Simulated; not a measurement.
BaAlSi: a faulty run and its cure

Someone meant to compute BaAlSi with PBE, plane waves and PAW and wrote this input.

```yaml
crystal:
  lattice:
    - [4.307614419, 0.0, 0.0]
    - [-2.1538072095, 3.7305035166, 0.0]
    - [0.0, 0.0, 5.22585497]
  atoms:
    - { symbol: Ba, position: [0.0, 0.0, 0.0] }
    - { symbol: Al, position: [0.6666666667, 0.3333333333, 0.5] }
    - { symbol: Si, position: [0.3333333333, 0.6666666667, 0.5] }
basis:
  ecutwfc: 420
kpoints:
  mp_grid: { grid: [12, 12, 8] }
hamiltonian:
  xc: pbe
scf:
  occupations: { method: gaussian, width: 0.1 }
output:
  forces: true
  stress: true
  eigenvalues: true
magnetization:
  spin_orbit: true
```

Output, shortened:

```text
Error: inconsistent input (magnetization.spin_orbit, magnetization.noncollinear): true requires noncollinear: true — spin–orbit coupling acts on 2-spinor wavefunctions; set both flags
```

Task: Why did this happen?

Result: The fault is spin-orbit coupling without non-collinear spin. The coupling acts on two-component spinors. The cure is the spin-orbit key removed, as no coupling was intended (to keep it, non-collinear spin must be switched on).

The change to the input:

```diff
-magnetization:
-  spin_orbit: true
```

With the mended input the run converges and gives a pressure of -0.15 GPa, no gap.